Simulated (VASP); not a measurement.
Runs of VASP 6.6.1 on BPO4. It takes space group I-4 (No. 82, tetragonal). The conventional cell has a = 4.332 Å, b = 4.332 Å, c = 6.640 Å, α = 90.00°, β = 90.00°, γ = 90.00°. Around P (site symmetry -4) lie 4 O at 1.54 Å. O (site symmetry 1) is surrounded by 1 B at 1.44 Å and 1 P at 1.54 Å. B (site symmetry -4) has 4 O at 1.44 Å as nearest neighbours. 

```csv
task,level,potentials or basis,cell,k mesh,cutoff (eV),smearing,mesh quality,gap on the mesh (eV),pressure (GPa),relaxed volume (Å³/atom)
relaxation of cell and atoms,revPBE,"VASP PAW PBE potentials, release 64 (P, O, B)",relaxed,9 × 9 × 9,600,fermi-dirac 0.05 eV,not flagged,7.35,0.0,(a)
band structure,AM05,"VASP PAW PBE potentials, release 64 (P, O, B)",as given,9 × 9 × 9,520,fermi-dirac 0.05 eV,not flagged,7.55,-,-
single point,PBE,"VASP PAW PBE potentials, release 64 (P, O, B)",as given,9 × 9 × 9,520,gaussian 0.011 eV,not flagged,(c),7.7,-
band structure,revPBE,"VASP PAW PBE potentials, release 64 (P, O, B)",as given,9 × 9 × 9,520,fermi-dirac 0.05 eV,not flagged,7.67,-,-
relaxation of cell and atoms,PW91,"VASP PAW PBE potentials, release 64 (P, O, B)",relaxed,9 × 9 × 9,600,fermi-dirac 0.05 eV,not flagged,(b),0.0,11.00
```

Alike in all rows: no spin polarisation.

Fill in the values left out.

(a) 11.29; (b) 7.33; (c) 7.48.

Caveats: the PAW data sets were made with another functional, which shifts forces and pressure a little (some runs); an odd mesh through Γ misses points on the zone boundary, where band edges often lie (some runs); forces of over 1 eV/Å show positions far from the minimum, so gaps and moduli don't describe the material at rest (some runs).

Wall times with 6 atoms in the input: PBE single point, 2.6 min; AM05 band structure, 3.3 min; revPBE band structure, 5 min; revPBE cell relaxation, 31 min; PW91 cell relaxation, 33 min. They ran on one MPI rank of Intel Xeon Platinum 8488C (Sapphire Rapids). Launch command: `mpirun -np 1 vasp_std > vasp.out`. The times give a sense of scale, and aren't a controlled comparison. The hosts were shared, so the times are rough.
